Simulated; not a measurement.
LDA, PBE, PBEsol and r²SCAN on LaMg

```yaml
crystal:
  lattice:
    - [3.97752, 0.00000, 0.00000]
    - [0.00000, 3.97752, 0.00000]
    - [0.00000, 0.00000, 3.97752]
  atoms:
    - { symbol: La, position: [0.50000, 0.50000, 0.50000] }
    - { symbol: Mg, position: [0.00000, 0.00000, 0.00000] }
```

Atom numbers follow the list: La1, Mg2.

The conventional cell has a = 3.978 Å, b = 3.978 Å, c = 3.978 Å, α = 90.00°, β = 90.00°, γ = 90.00°. La (atom 1) is surrounded by 8 Mg at 3.44 Å. Mg (atom 2) has 8 La at 3.44 Å as nearest neighbours.

The cell is the one relaxed in the Materials Project (mp-1104), not relaxed further here; entries there can be hypothetical.

Spin–orbit coupling is left out, though it moves levels of the heavy atoms by tenths of an eV or more.

One fixed cell is solved with several functionals by full-potential LAPW, scalar-relativistically. A positive pressure means that the functional wants a larger cell.

Settings: a Γ-centred 8×8×8 k mesh, Fermi–Dirac smearing of 0.08 eV, basis error target 0.25 meV/atom, no spin polarisation.

**Question.** Order the settings by the pressure that they give at this fixed cell, lowest first.
A. PBEsol
B. LDA
C. PBE
D. r²SCAN

**Answer.** B (-2.89 GPa), A (-1.61 GPa), C (-0.14 GPa), D (0.21 GPa).

```csv
setting,P (GPa),"lowest level at Γ above −25 eV, from the valence-band top or, without a gap, the Fermi level (eV)"
PBEsol,-1.61,-16.37
LDA,-2.89,-16.38
r²SCAN,0.21,-17.14
PBE,-0.14,-16.41
```

Cost: 4 timed runs behind this (inputs of 2 atoms) took 7.5 to 15 s of wall time each, on one thread (processor not recorded). Launch command of the longest: `dft run input.yaml --threads 1 --pin off --max-ram 2048MiB --backend cpu --events-out ev --progress --plain --runs-dir out`. The program was a development build.
